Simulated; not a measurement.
## Os: projected DOS by orbital

```
CELL_PARAMETERS angstrom
2.74613 0.00000 0.00000
-1.37307 2.37822 0.00000
0.00000 0.00000 4.32631
ATOMIC_POSITIONS crystal
Os 0.33333 0.66667 0.25000
Os 0.66667 0.33333 0.75000
```

Atom numbers follow the list: Os1, Os2.

Structure from Materials Project entry mp-49 (possibly hypothetical), not relaxed further.

Spin–orbit coupling is left out, though it moves levels of the heavy atoms by tenths of an eV or more.

Computed with DFT, r2SCAN, all-electron LAPW, scalar-relativistic.

The runs use a Γ-centred 15×15×9 k mesh, Fermi–Dirac smearing of 0.05 eV, basis error target 0.25 meV/atom, no spin polarisation.

States per eV for one atom of each kind, in 0.4 eV bins named by their centres, from the Fermi level, projected on a minimal set of Löwdin-orthogonalised atomic shells; orbitals are real harmonics on the Cartesian axes, equal curves share a column, and empty bins are left out, as is all above 13.6 eV, near the top of the computed bands.

Os1 5d:

```
# E all dz2 dxz=dyz dx2-y2=dxy
-9.1 0.01 0.00 0.00 0.00
-8.7 0.02 0.00 0.00 0.00
-8.3 0.04 0.01 0.01 0.01
-7.9 0.31 0.06 0.07 0.06
-7.5 0.49 0.10 0.10 0.09
-7.1 0.71 0.15 0.12 0.16
-6.7 0.94 0.21 0.19 0.17
-6.3 0.78 0.18 0.16 0.14
-5.9 0.57 0.11 0.14 0.09
-5.5 0.97 0.25 0.19 0.17
-5.1 0.93 0.20 0.14 0.22
-4.7 1.24 0.24 0.19 0.31
-4.3 0.55 0.11 0.08 0.14
-3.9 0.77 0.15 0.18 0.13
-3.5 1.41 0.37 0.33 0.19
-3.1 1.11 0.19 0.23 0.23
-2.7 1.30 0.17 0.31 0.25
-2.3 1.16 0.18 0.25 0.24
-1.9 1.11 0.23 0.21 0.23
-1.5 0.73 0.10 0.13 0.18
-1.1 0.63 0.08 0.15 0.13
-0.7 0.59 0.09 0.13 0.12
-0.3 0.55 0.10 0.11 0.12
0.1 0.54 0.10 0.10 0.12
0.5 0.60 0.11 0.11 0.14
0.9 0.58 0.12 0.09 0.14
1.3 0.92 0.22 0.17 0.18
1.7 1.16 0.26 0.23 0.22
2.1 1.32 0.23 0.29 0.26
2.5 1.24 0.27 0.27 0.22
2.9 0.25 0.04 0.06 0.04
3.3 0.20 0.04 0.04 0.04
3.7 0.16 0.04 0.03 0.03
4.1 0.13 0.04 0.02 0.03
4.5 0.11 0.03 0.02 0.02
4.9 0.09 0.02 0.01 0.02
5.3 0.07 0.02 0.01 0.02
5.7 0.06 0.01 0.01 0.01
6.1 0.06 0.02 0.01 0.01
6.5 0.05 0.02 0.01 0.01
6.9 0.03 0.01 0.01 0.01
7.3 0.02 0.01 0.00 0.00
7.7 0.02 0.01 0.00 0.00
```

Os1 6s:

```
# E all
-11.1 0.02
-10.7 0.04
-10.3 0.05
-9.9 0.06
-9.5 0.08
-9.1 0.10
-8.7 0.11
-8.3 0.14
-7.9 0.23
-7.5 0.23
-7.1 0.19
-6.7 0.15
-6.3 0.09
-5.9 0.06
-5.5 0.07
-5.1 0.04
-4.7 0.07
-4.3 0.04
-3.9 0.03
-3.5 0.07
-3.1 0.06
-2.7 0.06
-2.3 0.07
-1.9 0.07
-1.5 0.04
-1.1 0.03
-0.7 0.03
-0.3 0.01
0.1 0.01
0.5 0.01
0.9 0.02
1.3 0.03
1.7 0.04
2.1 0.05
2.5 0.05
2.9 0.06
3.3 0.07
3.7 0.08
4.1 0.09
4.5 0.09
4.9 0.09
5.3 0.09
5.7 0.08
6.1 0.12
6.5 0.11
6.9 0.08
7.3 0.06
7.7 0.04
```

Timing: the run behind this (2 atoms in its input) needed 2.2 min (wall time) on one thread (processor not recorded). The program was a development build.
